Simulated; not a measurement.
# Run on MnSe (F-43m) — Mn2 tilted by 20° from z and held

Theory: DFT, PBE, all-electron LAPW, scalar-relativistic.

Command: `dft run input.yaml --threads 2 --pin off --max-ram 6144MiB --backend cpu --events-out ev --progress --plain --runs-dir out`

```yaml
crystal:
  lattice:
    - [0.0, -2.91, 2.91]
    - [0.0, 2.91, 2.91]
    - [-5.82, 0.0, 0.0]
  atoms:
    - { symbol: Mn, position: [0.0, 0.0, 0.0], spin: 4.2, spin_axis: [0.0, 0.0, 1.0] }
    - { symbol: Mn, position: [0.5, 0.5, 0.5], spin: 4.2, spin_axis: [0.34202014, 0.0, 0.93969262] }
    - { symbol: Se, position: [0.0, 0.5, 0.75] }
    - { symbol: Se, position: [0.5, 0.0, 0.25] }
magnetization:
  noncollinear: true
  spin_locking: { lock_directions: true }
kpoints:
  mp_grid: { grid: [9, 9, 6] }
scf:
  occupations: { method: fermi_dirac, width: 0.03 }
  max_iter: 150
  lower_state_search: "off"
hamiltonian:
  xc: pbe
  pseudopotentials: { kind: all_electron, lapw: { basis_error: 0.0005 } }
output:
  eigenvalues: false
```

Log:

```
settings of this run that can trade accuracy for cost: output.eigenvalues: false. Do not mix this run's numbers with those of runs without the same settings; the input reference describes each key
LAPW: plane waves up to 9.004 Å⁻¹, error target 5.0e-4 eV per atom; small_component_spin mean_spin; Mn in spheres of 1.273 Å, 15 of its electrons in bands, Dirac shells []; Se in spheres of 1.247 Å, 24 of its electrons in bands, Dirac shells [] (how accurate: hamiltonian.pseudopotentials.lapw.basis_error, Limitations)
Engine: dft
Pseudopotentials: kind: all_electron
Pseudopotential: Mn, LAPW, valence charge 15, lapw/all_electron/scalar/gaussian/Mn, Koelling and Harmon's equation, gaussian nucleus
Pseudopotential: Se, LAPW, valence charge 24, lapw/all_electron/scalar/gaussian/Se, Koelling and Harmon's equation, gaussian nucleus
Functional definition: PBE
  parameter kappa = 0.804
  parameter beta = 0.06672455060314922
  exchange = pbe_x(kappa = kappa, mu = beta*pi^2/3)
  correlation = pbe_c(beta = beta)
Crystal: 4 atoms, lattice volume = 98.569 Å³
Basis set: ecut = 308.90203299934603 eV, 1229 PW (Γ), exchange–correlation at level 2
Bands: 94, of which v1, the nominal top of the filled ones, is band 78 counted from 1 (77 counted from 0)
Symmetry: 16 space group operations + 16 with time reversal
Moments: of one size on atoms that these operations exchange, one fixing the others by the rotation that the starting moments gave each, and all in one plane where the starting moments lie in one or along one axis (crystal.symmetry.detect: false holds none)
k-points: 60 of 486 (time reversal used)
Non-local potential: Mn, projectors of the file, none
Non-local potential: Se, projectors of the file, none
Initial density: superposition of atomic densities (chi_scale 0.1, normalization cell, long waves kept (reshape's long-wave potential 0.00 eV rms))
Starting moments: Σ|m| = 8.4 μB on 2 of 4 sites
Initial wavefunctions: plane waves of lowest kinetic energy (no species holds an atomic orbital)
Functional: x = pbe(κ = 0.804, μ = 0.2195149727645171), c = pbe(β = 0.06672455060314922)
iter 1 solved again at ethr=1.09e-3 eV; its pass at ethr=1.00e-1 eV (dr2=8.52e-1 eV) is discarded
SCF iter   1: F=-195308.362263 eV  HF=-195309.056550 eV  |F-HF|=6.94e-1  |Δ(HF+E_count)|=         —  Δρ=2.28e-2  dr2=8.54e-1  dr2_m=9.39e-2  ethr=1.09e-3  |M|=9.42e0 ∫|m|=9.58e0 μB  β_m=0.30  ⟨swp⟩=2.1  Hψ=35488  notcnv=0
preconditioner: auto → Kerker (q_TF=auto, 2.624 Å⁻¹)  [metal: Δε(μ)=0.008 eV  Ē_g=7.043 eV  σ=0.030 eV  W_gap=0.07  n_scr=28 (ndim 8)  ℏωp=19.1 eV  f_vac=0.104  D(μ)=3.30/eV (n_scr^D=28)]
[...]
  site 1: m = (+1.4379, +0.0000, +3.9512) μB, |m| = 4.2047 μB  (R = 1.04 Å)
  site 2: m = (+0.0155, -0.0000, +0.0877) μB, |m| = 0.0891 μB  (R = 1.04 Å)
  site 3: m = (+0.0155, +0.0000, +0.0877) μB, |m| = 0.0891 μB  (R = 1.04 Å)
--- Magnetisation constraints (ε_frz = 1.0e-4 eV) ---
  site  kind           target                            achieved (μB)             |Δ|max (μB)  g (eV/μB)                     λ_eff  esc  ok   flags
  0     per_site_axis  ê (+0.000, +0.000, +1.000) ≥0.00  (+0.000, +0.000, +4.205)  2.56e-4      (-2.9e-2, +4.7e-38, +0.0e0)   1.000  0    yes
  1     per_site_axis  ê (+0.342, +0.000, +0.940) ≥0.00  (+1.438, -0.000, +3.951)  2.40e-4      (+2.8e-2, -4.7e-38, -1.0e-2)  1.000  0    yes
Free energy (F): -195308.915742 eV
Harris-Foulkes:  -195308.915742 eV  (|F-HF|=2.88e-9)
Internal energy: -195308.910903 eV  (E = F + TS)
E sigma→0 (E₀):  -195308.913322 eV
Entropy (-TS):   -0.004839 eV (-1.210 meV/atom)
Fermi energy:    8.677105 eV
--- Per-component energies (eV) ---
  E_band       = -3909.607026
  E_kinetic    = 199249.167470
  E_xc         = -7643.182382
  E_constr_dc  = -0.000015  (∫m·b dr)
  E_electrostatic = -386914.895991  (all electrons and nuclei)
  E_smearing   = -0.004839  (= −TS)
  E_closure    = 0.000000  (closes the sum)
  E_penalty    = -0.000015  (constraint; not in F)
  E_atoms      = -195281.816655  (free atoms, spherical and without spin; not in F)
  Σ components = -195308.915742   (vs F -195308.915742, Δ=0.00e0)
  Basis errors (estimates in eV, not in F): energy 2.7e-4 per atom: plane waves 2.5e-4 (1.4e-4 summed), levels above the bands 4.0e-63, relativity 3.1e-8, radial functions 2.5e-5, core shells 8.0e-9; eigenvalues (radial functions only) 4.6e-7; not estimated: angular momenta, meshes, grids; target (lapw.basis_error) 5.0e-4; muffin-tin radii Mn 1.273 Å, Se 1.247 Å
settings of this run that can trade accuracy for cost: output.eigenvalues: false. Do not mix this run's numbers with those of runs without the same settings; the input reference describes each key
```

Site moments (μB): Mn1 (0.00, 0.00, 4.20); Mn2 (1.44, 0.00, 3.95); Se3 (0.02, 0.00, 0.09); Se4 (0.02, 0.00, 0.09). Cell moment 9.65 μB.

The runs typed with the search for lower states off end where their start leads. These are results for the start and cell typed. The real compound can order otherwise, in a larger cell, or not at all, since semilocal functionals at zero temperature often overstate magnetism.

It took 11 min on 2 threads of Arm Neoverse V2, with other jobs on the host, peak memory 1.9 GiB.
